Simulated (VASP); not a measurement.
A calculation with VASP 6.6.1 of MgNi3C (native input, structure from a POSCAR):

Contents of INCAR:

```
  PREC = Accurate
  ENCUT = 500
  EDIFF = 1E-7
  ISMEAR = 0
  SIGMA = 0.02
  LREAL = F
  LASPH = T
  NELM = 120
  ALGO = Normal
  ISIF = 2
  LWAVE = F
  LCHARG = F
  ISPIN = 2
  MAGMOM = 1 1 1 0 0
  LORBIT = 11
  LMAXMIX = 4
  GGA = PS
  NBANDS = 30
```

File KPOINTS:

```
regular mesh
0
Gamma
  7 7 7
```

The input POSCAR:

```
MgNi3C
1.0
    3.8089000000      0.0000000000      0.0000000000
    0.0000000000      3.8089000000      0.0000000000
    0.0000000000      0.0000000000      3.8089000000
Ni Mg C
3 1 1
Cartesian
    1.9044500000      1.9044500000      0.0000000000
    1.9044500000      0.0000000000      1.9044500000
    0.0000000000      1.9044500000      1.9044500000
    0.0000000000      0.0000000000      0.0000000000
    1.9044500000      1.9044500000      1.9044500000
```

Potentials or basis: VASP PAW PBE potentials, release 64 (Ni, Mg, C).

The run is started by

```bash
$ cat potpaw_PBE.64/Ni/POTCAR potpaw_PBE.64/Mg/POTCAR potpaw_PBE.64/C/POTCAR > POTCAR
$ mpirun -np 1 vasp_std > vasp.out
```

Write the same calculation in another form: ASE script, structure from a POSCAR.

As run:

The input run.py:

```python
from ase.calculators.vasp import Vasp
from ase.dft.bandgap import bandgap
from ase.io import read

atoms = read('POSCAR')
atoms.set_initial_magnetic_moments([1.0, 1.0, 1.0, 0.0, 0.0])
calc = Vasp(
    directory='calc',
    xc='pbesol',
    pp='PBE',
    setups='minimal',
    prec='Accurate',
    encut=500,
    ediff=1e-06,
    ismear=0,
    sigma=0.02,
    lreal=False,
    lasph=True,
    nelm=100,
    algo='Normal',
    isif=2,
    lwave=False,
    lcharg=False,
    ispin=2,
    lorbit=11,
    lmaxmix=4,
    kpts=[7, 7, 7],
    gamma=True,
    nbands=30,
)
atoms.calc = calc

print('energy (eV):', atoms.get_potential_energy())
print('free energy (eV):', atoms.get_potential_energy(force_consistent=True))
print('forces (eV/A):')
print(atoms.get_forces())
print('stress (eV/A^3, Voigt):', atoms.get_stress())
print('Fermi level (eV):', calc.get_fermi_level())
print('moment (muB):', atoms.get_magnetic_moment())
print('site moments (muB):', atoms.get_magnetic_moments())
gap, top, bottom = bandgap(calc)
print('band gap (eV):', gap, 'from (spin, k, band)', top, 'to', bottom)
```

The input POSCAR:

```
MgNi3C
1.0
    3.8089000000      0.0000000000      0.0000000000
    0.0000000000      3.8089000000      0.0000000000
    0.0000000000      0.0000000000      3.8089000000
Ni Mg C
3 1 1
Direct
    0.5000000000      0.5000000000      0.0000000000
    0.5000000000      0.0000000000      0.5000000000
    0.0000000000      0.5000000000      0.5000000000
    0.0000000000      0.0000000000      0.0000000000
    0.5000000000      0.5000000000      0.5000000000
```

Potentials or basis: VASP PAW PBE potentials, release 64 (Ni, Mg, C).

Launch:

```bash
$ python run.py
```

Both were run:

|  | native input, structure from a POSCAR | ASE script, structure from a POSCAR |
| --- | --- | --- |
| Pressure | -5.1 GPa | -5.1 GPa |
| Band gap on the k mesh | none (metal or under the smearing width) | none (metal or under the smearing width) |
| Net moment | 0.00 μB per cell | 0.00 μB per cell |
| Valence electrons inside the program's atomic spheres | Ni 9.50; Mg 0.40; C 2.38 | Ni 9.50; Mg 0.40; C 2.38 |

Keys that steer only the numerical path or the files written may differ.

Caveat: the PAW data sets were made with another functional, which shifts forces and pressure a little.

Of two timed runs behind this (PBEsol single point; inputs of 5 atoms), the shorter needed 35 s of wall time and the longer 40 s, on one MPI rank of AMD EPYC 9R45 (Zen 5). The hosts were shared with other jobs, which can slow a run.
